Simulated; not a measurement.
**Gradients in InP₃ at several cell volumes**

Reference cell: a COD entry, ions relaxed with PBE at fixed cell.

Space group R-3m:H (No. 166); a = 7.4490, c = 9.8850 Å, γ = 120.00°.

```
site  Wyckoff  site symmetry       x       y       z
  In       6c             3m  0.0000  0.0000  0.2741
   P      18h             .m  0.1845  0.8155  0.6108
```

One atom of each set is listed; the run and its k-mesh use a cell of 8 atoms with edges of 5.42, 5.42, 5.42 Å.

Method: Kohn–Sham DFT, PBE, plane waves and PAW, scalar-relativistic, 420 eV cutoff, Γ-centred 9×9×9 k-points, Fermi–Dirac smearing 0.05 eV.

The cell is scaled uniformly, and the ions relax again at each size.

Question: How do the gradients (10²¹ V/m²) respond?

Answer: 

```json
{"V/V₀": "0.94", "In V_zz (η)": "6.05 (0.00)", "P V_zz (η)": "-5.17 (0.76)"}
{"V/V₀": "0.96", "In V_zz (η)": "5.95 (0.00)", "P V_zz (η)": "-5.06 (0.80)"}
{"V/V₀": "0.98", "In V_zz (η)": "5.85 (0.00)", "P V_zz (η)": "-4.96 (0.83)"}
{"V/V₀": "1.00", "In V_zz (η)": "5.73 (0.00)", "P V_zz (η)": "-4.85 (0.87)"}
{"V/V₀": "1.02", "In V_zz (η)": "5.58 (0.00)", "P V_zz (η)": "-4.75 (0.90)"}
{"V/V₀": "1.04", "In V_zz (η)": "5.42 (0.00)", "P V_zz (η)": "-4.64 (0.94)"}
{"V/V₀": "1.06", "In V_zz (η)": "5.22 (0.00)", "P V_zz (η)": "-4.54 (0.97)"}
```

Logarithmic slopes d ln|V_zz|/d ln V over the series: In -1.2, P -1.1. Point charges on a uniformly scaled lattice would give −1; atoms that shift within the cell as it changes, and charge that moves in the bonds, make the difference.

With no gap above 0.1 eV, as in a metal, the gradients can converge slowly in k. Without spin–orbit coupling (the program notes it for In) the gradients can shift by some per cent, and by up to a factor of two, as the program warns.

Time and hardware: 7 timed runs behind this (inputs of 8 atoms) needed 50 to 66 s of wall time each (median 56 s), on one thread of Intel Xeon Platinum 8488C (Sapphire Rapids). Launch command: `dft run input.yaml --threads 1 --pin off --max-ram 3072MiB --backend cpu --events-out ev --progress --plain --runs-dir out`. The hosts were shared, so the times are rough. The program was a development build.
